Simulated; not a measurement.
# Energy landscape near a TePb2S structure

Method: DFT PBEsol, scalar-relativistic, plane waves, PAW.

Cutoff 420 eV; k points 8×8×6 on the computed 4-atom cell (Γ-centred); Gaussian smearing, width 0.05 eV; no spin polarisation.

Reference cell:

```
Te Pb S
1.0
     4.47449    0.00000    0.00000
     0.00000    4.47449    0.00000
     0.00000    0.00000    6.35085
Te Pb S
1 2 1
Direct
  0.50000 0.50000 0.00000
  0.00000 0.00000 0.00000
  0.50000 0.50000 0.50000
  0.00000 0.00000 0.50000
```

Each variant moves atoms of this cell by the vectors given, if any (Å), and then applies a symmetric strain (tensor components, Cartesian axes). The reference cell isn't relaxed at this level. Energies are per atom at zero smearing, counted from the lowest variant. Pressure is positive in compression.

1. strain (xx yy zz yz xz xy, %) -0.90 -0.90 0.60 0.00 0.00 0.00
2. strain (xx yy zz yz xz xy, %) -3.93 -3.93 -3.50 0.00 0.00 2.00; moves: Te1 (0.000, 0.000, -0.048); Pb2 (0.000, 0.000, 0.023); Pb3 (0.000, 0.000, -0.002); S4 (0.000, 0.000, 0.028)
3. strain (xx yy zz yz xz xy, %) -1.41 -1.41 -4.41 0.00 0.00 0.00
4. strain (xx yy zz yz xz xy, %) -1.11 -1.11 7.89 0.00 0.00 0.00; moves: Te1 (0.000, 0.000, -0.078); Pb2 (0.000, 0.000, 0.100); Pb3 (0.000, 0.000, -0.203); S4 (0.000, 0.000, 0.181)
5. strain (xx yy zz yz xz xy, %) 2.58 2.58 5.58 0.00 0.00 0.00
6. strain (xx yy zz yz xz xy, %) 2.33 2.33 3.83 0.00 0.00 0.00
7. strain (xx yy zz yz xz xy, %) -1.07 -1.07 1.93 0.00 0.00 0.00
8. strain (xx yy zz yz xz xy, %) -1.03 -1.03 -4.03 0.00 0.00 0.00

Task: Order the variants by energy, lowest first.

Result: 8 (0.0 meV/atom), 3 (1.0 meV/atom), 1 (6.5 meV/atom), 7 (15.4 meV/atom), 2 (22.1 meV/atom), 6 (81.7 meV/atom), 4 (102.1 meV/atom), 5 (109.9 meV/atom). Neighbours within 1 meV/atom are level.

Task: Order them by pressure, highest first.

Result: 2 (3.36 GPa), 3 (0.74 GPa), 8 (0.12 GPa), 1 (-2.16 GPa), 7 (-2.45 GPa), 4 (-3.72 GPa), 6 (-5.21 GPa), 5 (-5.65 GPa).

Spin–orbit coupling is left out, which can shift energies with elements as heavy as these.

Timing: 8 timed runs behind this (PBEsol single point; inputs of 4 atoms) took 14 to 36 s of wall time each (median 18 s), on one thread (processor not recorded). The program was a development build.
